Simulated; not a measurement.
# Computed properties of MgF₂ (P4_2/mnm)

All numbers come from a plane-wave code. (Simulation; spin polarisation is off.)

Structure: a 6-atom cell of MgF₂ (P4_2/mnm) from a materials database, at its r2SCAN minimum. The symmetry is P4_2/mnm (No. 136, tetragonal); conventional cell a = 4.622 Å, c = 3.046 Å, 10.85 Å³ an atom. Mg has 6 F at 1.98–1.99 Å; F has 3 Mg at 1.98–1.99 Å.

```
Mg F
1.0
     4.62190    0.00000    0.00000
     0.00000    4.62209    0.00000
     0.00000    0.00000    3.04615
Mg F
2 4
Direct
  0.50000 0.50000 0.50000
  0.00000 0.00000 0.00000
  0.80291 0.19701 0.50000
  0.19709 0.80299 0.50000
  0.30291 0.30299 0.00000
  0.69709 0.69701 0.00000
```

Relaxed lattice by functional, symmetry kept:
```tsv
functional	k mesh	a (Å)	c (Å)	volume (Å³/atom)
PBE	6×6×8	4.698	3.093	11.38
r2SCAN	6×6×8	4.622	3.046	10.85
PBEsol	6×6×8	4.639	3.063	10.99
```

On this one geometry the levels give:
```csv
level,k mesh,gap (eV),kind,edges,least direct gap (eV),rough cost
PBE,6×6×8,7.16,direct,Γ,7.16,13 core-seconds
r2SCAN,6×6×8,8.07,direct,Γ,8.07,23 core-seconds
HSE06,4×4×6,9.47,direct,Γ,9.47,2.1 core-minutes
PBE0,4×4×6,10.24,direct,Γ,10.24,2.1 core-minutes
```
PBE: smearing of 0.02 eV; the others have fixed occupations.
Wave cutoffs: 420 eV, 500 eV (r2SCAN).
Costs come from shared machines and give only the order; PBE's includes the band path. The runs had 4 threads of Arm Neoverse V2, on a shared host.

With HSE06 the gap is 9.47 eV and direct, at Γ.

r2SCAN covers 39 % of the step from PBE to HSE06, while HSE06 needs about 5 times r2SCAN's cost (on a coarser mesh). Among these functionals the gap stays direct.

r2SCAN (ground state on 4×4×8): The electronic dielectric tensor ε∞ is 1.94 along x and y, 1.97 along z. Born charges, averaged over directions: Mg +2.01, F -1.00 e.

On the PBEsol cell (a = 4.639 Å, c = 3.063 Å), with PBEsol: The zone-centre optical frequencies run from 85 to 500 cm⁻¹, none imaginary (the rest of the zone wasn't tested). With the long-range field the highest mode reaches 605 cm⁻¹. ε∞: 2.03 along x and y, 2.06 along z. With the ions relaxed, ε⁰ is 5.7 along x and y, 4.8 along z. Born charges, averaged over directions: Mg +2.01, F -1.01 e.

The meshes of the hybrids are coarse, so their gaps aren't converged to the digits shown.
